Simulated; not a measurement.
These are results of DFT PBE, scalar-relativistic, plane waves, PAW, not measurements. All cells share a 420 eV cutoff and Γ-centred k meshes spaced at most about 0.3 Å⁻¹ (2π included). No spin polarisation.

Temperature and zero-point effects are left out.

Two forms of Ga2O3 were relaxed alike.

A.

```xyz
10
Lattice="6.2271 -1.5416 0.0000 6.2271 1.5416 0.0000 -1.3923 0.0000 5.7103" Properties=species:S:1:pos:R:3 pbc="T T T"
Ga    3.2982    0.0000    3.9163
Ga    7.7637    0.0000    1.7941
Ga   11.0484    0.0000    1.1722
Ga    0.0135    0.0000    4.5382
O     5.2417    0.0000    4.2446
O     5.8202    0.0000    1.4658
O     9.6844    0.0000    2.4878
O     1.3775    0.0000    3.2225
O     1.8843    0.0000    0.6236
O     9.1776    0.0000    5.0868
```

B.

```xyz
5
Lattice="-1.5817 5.0003 2.3739 1.5817 -5.0003 2.3739 1.5817 5.0003 -2.3739" Properties=species:S:1:pos:R:3 pbc="T T T"
Ga    0.0000    6.6399    0.0086
Ga    0.0000    3.3606    0.0086
O     0.0000    2.1097    3.3063
O     1.5817    2.8905    0.9324
O     1.5817    0.0000    1.6789
```

Question: Which is lower in energy, and by how much?

Answer: A is lower, by 75 meV/atom. A has space group C2/m (No. 12), 11.0 Å³/atom and a gap of 2.01 eV on its mesh; B has space group Imm2 (No. 44), 15.0 Å³/atom and a gap of 1.62 eV. Counting O atoms around Ga (those within 1.25 times the shortest such distance or 1.15 times the sum of covalent radii; a slash parts the counts of unlike sites), A has Ga 4/6 and B has Ga 4. The denser one is the lower, and pressure would at first widen the difference. Origin: A, reached from a Materials Project cell; B, invented. Shaken at random and relaxed again, B came back.

Kohn–Sham gaps at this level usually fall short of measured ones. Cells without such a test can be saddle points.
